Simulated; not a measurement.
## SbPd: enthalpy under pressure, worked through

All numbers below come from DFT PBEsol, scalar-relativistic, plane waves, PAW. (420 eV cutoff, 12×12×8 k-mesh, Gaussian smearing of 0.10 eV, no spin polarisation)

Starting point, cell and atoms relaxed:

```
CELL_PARAMETERS angstrom
4.08788 0.00000 0.00000
-2.04394 3.54021 0.00000
0.00000 0.00000 5.57133
ATOMIC_POSITIONS crystal
Sb 0.33333 0.66667 0.25000
Sb 0.66667 0.33333 0.75000
Pd 0.00000 0.00000 0.00000
Pd 0.00000 0.00000 0.50000
```

Cell and atoms were relaxed at each target pressure within the start's symmetry (P6_3/mmc), at zero temperature; other phases can be more stable under pressure. H = E + PV with P the target; E is the free energy at the smearing used, whose derivative the pressure is, per atom and counted from zero pressure.

```
P (GPa) V (Å³/atom) E − E0 (meV) H − H0 (meV)
      0       20.157           0.0           0.0
      2       19.844           1.9         249.6
      5       19.421          11.1         617.2
     10       18.818          39.0        1213.5
     20       17.867         126.6        2357.0
     40       16.538         369.9        4498.8
```

**Question.** Thermodynamics gives dH/dP = V along a relaxed path. Integrate V over P by the trapezoid rule and compare with the computed enthalpies.

**Answer.** With 1 eV/Å³ = 160.22 GPa, each step adds the mean volume times ΔP / 160.22:
| P (GPa) | ∫V dP (meV) | H − H0 (meV) | difference (meV) |
| --- | --- | --- | --- |
| 2 | 249.7 | 249.6 | 0.0 |
| 5 | 617.3 | 617.2 | 0.1 |
| 10 | 1213.9 | 1213.5 | 0.4 |
| 20 | 2358.8 | 2357.0 | 1.8 |
| 40 | 4506.2 | 4498.8 | 7.4 |

V(P) curves upward, so the trapezoid rule runs high; integrating a smooth curve through the same points (P as a polynomial of degree 4 in ln V) puts that excess at about 7.5 meV at 40 GPa, against the 7.4 meV found.

**Question.** At 40 GPa, how much of the enthalpy change is stored energy and how much is the PV term?

**Answer.** E rises by 370 meV/atom and PV is 40 × 16.538 / 160.22 = 4129 meV/atom, so PV makes 92 % of ΔH. So between rival structures at high pressure a small difference in volume can outweigh the difference in energy: 1 % of this volume is worth 41.3 meV/atom at this pressure.

**Question.** What bulk modulus do the lowest pressures give?

**Answer.** From the pressures that the runs reached, -2.00 GPa (20.507 Å³) and 1.99 GPa (19.844 Å³), B = −ΔP/Δln V = 3.99 / 0.0328 = 122 GPa, a mean over that range.

Cost: 7 runs of about 8 core-minutes in all, on Arm Neoverse V1 (shared hosts).